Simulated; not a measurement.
Theory: DFT PBE, scalar-relativistic, plane waves, PAW.

Structure of BPO4:

```
CELL_PARAMETERS angstrom
-2.21860 2.21860 3.35385
2.21860 -2.21860 3.35385
2.21860 2.21860 -3.35385
ATOMIC_POSITIONS crystal
B 0.75000 0.25000 0.50000
P 0.00000 0.00000 0.00000
O 0.38579 0.25928 0.39113
O 0.74072 0.13186 0.12651
O 0.86814 0.99465 0.60887
O 0.00535 0.61421 0.87349
```

Cutoff 420 eV; k points 8×8×8 on the computed 6-atom cell (Γ-centred); Gaussian smearing, width 0.02 eV; no spin polarisation.

Levels along Γ–X–P–N–Γ–M–S | S0–Γ | X–R | G–M, in eV from a zero inside the gap, sorted by energy at each point. Points in fractions of the primitive reciprocal vectors: Γ (0.000 0.000 0.000), X (0.000 0.000 0.500), P (0.250 0.250 0.250), N (0.000 0.500 0.000), M (0.500 0.500 -0.500), S (0.359 0.641 -0.359), S0 (-0.359 0.359 0.359), R (-0.219 0.219 0.500), G (0.500 0.500 -0.219).
```
point k (1/Å, with 2π) band 13  band 14  band 15  band 16  band 17  band 18  band 19
    Γ             0.000    -4.84    -4.71    -3.77    -3.77     3.63     4.89     6.81
    -             0.143    -4.83    -4.75    -3.78    -3.76     3.76     4.95     6.72
    -             0.286    -4.89    -4.70    -3.79    -3.74     4.12     5.11     6.50
    -             0.429    -4.95    -4.53    -3.80    -3.70     4.62     5.31     6.27
    -             0.572    -4.94    -4.34    -3.83    -3.68     5.12     5.53     6.10
    -             0.715    -4.82    -4.17    -3.86    -3.67     5.43     5.79     6.06
    -             0.858    -4.64    -4.14    -3.83    -3.69     5.54     6.03     6.14
    X             1.001    -4.54    -4.18    -3.75    -3.74     5.57     6.13     6.21
    -             1.068    -4.54    -4.18    -3.76    -3.75     5.57     6.11     6.23
    -             1.135    -4.56    -4.18    -3.78    -3.77     5.58     6.05     6.25
    -             1.202    -4.58    -4.18    -3.80    -3.80     5.58     6.00     6.27
    -             1.269    -4.60    -4.18    -3.83    -3.83     5.59     5.94     6.29
    -             1.336    -4.63    -4.18    -3.87    -3.85     5.60     5.90     6.29
    -             1.403    -4.66    -4.18    -3.89    -3.87     5.60     5.88     6.30
    P             1.470    -4.67    -4.18    -3.90    -3.88     5.61     5.87     6.30
    -             1.571    -4.68    -4.22    -3.92    -3.84     5.58     5.88     6.26
    -             1.672    -4.73    -4.31    -3.91    -3.80     5.53     5.90     6.22
    -             1.773    -4.81    -4.39    -3.89    -3.77     5.44     5.91     6.21
    -             1.874    -4.92    -4.41    -3.90    -3.74     5.35     5.92     6.25
    -             1.975    -5.00    -4.38    -3.93    -3.69     5.26     5.92     6.32
    -             2.076    -5.04    -4.34    -3.95    -3.67     5.20     5.92     6.39
    N             2.178    -5.05    -4.33    -3.96    -3.66     5.18     5.92     6.43
    -             2.299    -5.01    -4.36    -3.96    -3.66     5.13     5.87     6.38
    -             2.420    -4.94    -4.44    -3.93    -3.66     4.98     5.73     6.29
    -             2.542    -4.88    -4.55    -3.89    -3.68     4.70     5.52     6.28
    -             2.663    -4.83    -4.67    -3.85    -3.70     4.33     5.28     6.40
    -             2.784    -4.81    -4.76    -3.81    -3.74     3.98     5.08     6.58
    -             2.905    -4.84    -4.74    -3.78    -3.76     3.72     4.94     6.74
    Γ             3.027    -4.84    -4.71    -3.77    -3.77     3.63     4.89     6.81
    -             3.160    -4.88    -4.77    -3.77    -3.77     3.75     4.96     6.76
    -             3.294    -4.99    -4.91    -3.77    -3.77     4.07     5.16     6.63
    -             3.428    -5.18    -4.99    -3.76    -3.76     4.55     5.45     6.46
    -             3.562    -5.42    -5.07    -3.72    -3.72     5.09     5.76     6.29
    -             3.696    -5.66    -5.18    -3.68    -3.68     5.60     6.03     6.16
    -             3.829    -5.82    -5.33    -3.64    -3.64     5.98     6.07     6.07
    M             3.963    -5.66    -5.47    -3.63    -3.63     6.04     6.04     6.13
    -             4.020    -5.64    -5.45    -3.63    -3.63     6.00     6.02     6.16
    -             4.077    -5.61    -5.40    -3.65    -3.64     5.95     5.99     6.20
    -             4.134    -5.54    -5.32    -3.67    -3.65     5.89     5.93     6.24
    -             4.191    -5.37    -5.23    -3.71    -3.66     5.82     5.88     6.29
    -             4.248    -5.19    -5.13    -3.76    -3.68     5.74     5.83     6.34
    -             4.305    -5.05    -5.02    -3.82    -3.70     5.64     5.80     6.40
    S             4.362    -4.97    -4.85    -3.89    -3.72     5.54     5.78     6.46
   S0             4.362    -4.97    -4.85    -3.89    -3.72     5.54     5.78     6.46
    -             4.507    -4.83    -4.47    -4.08    -3.77     5.31     5.75     6.58
    -             4.652    -4.80    -4.35    -4.10    -3.80     5.11     5.74     6.52
    -             4.798    -4.85    -4.49    -3.95    -3.77     4.89     5.71     6.25
    -             4.943    -4.89    -4.62    -3.87    -3.72     4.55     5.45     6.22
    -             5.088    -4.89    -4.74    -3.82    -3.73     4.12     5.14     6.45
    -             5.234    -4.82    -4.76    -3.79    -3.75     3.76     4.95     6.70
    Γ             5.379    -4.84    -4.71    -3.77    -3.77     3.63     4.89     6.81
    X             5.379    -4.54    -4.18    -3.75    -3.74     5.57     6.13     6.21
    -             5.442    -4.54    -4.18    -3.78    -3.73     5.58     6.13     6.20
    -             5.505    -4.54    -4.17    -3.83    -3.73     5.58     6.12     6.20
    -             5.567    -4.54    -4.15    -3.89    -3.74     5.59     6.10     6.19
    -             5.630    -4.55    -4.14    -3.95    -3.75     5.59     6.07     6.20
    -             5.692    -4.57    -4.18    -3.98    -3.77     5.60     6.04     6.21
    -             5.755    -4.61    -4.28    -3.96    -3.78     5.61     6.00     6.24
    R             5.817    -4.66    -4.40    -3.92    -3.79     5.62     5.96     6.28
    G             5.817    -4.66    -4.40    -3.92    -3.79     5.62     5.96     6.28
    -             5.898    -4.77    -4.59    -3.86    -3.78     5.64     5.93     6.32
    -             5.978    -4.91    -4.79    -3.80    -3.75     5.68     5.91     6.34
    -             6.059    -5.08    -5.00    -3.75    -3.72     5.73     5.91     6.35
    -             6.139    -5.28    -5.18    -3.70    -3.68     5.80     5.93     6.32
    -             6.220    -5.47    -5.33    -3.66    -3.65     5.89     5.96     6.26
    -             6.300    -5.61    -5.43    -3.64    -3.63     5.98     6.01     6.19
    M             6.381    -5.66    -5.47    -3.63    -3.63     6.04     6.04     6.13
```

Cost: 1 run of about 2.1 core-minutes, on Arm Neoverse V1 (shared hosts).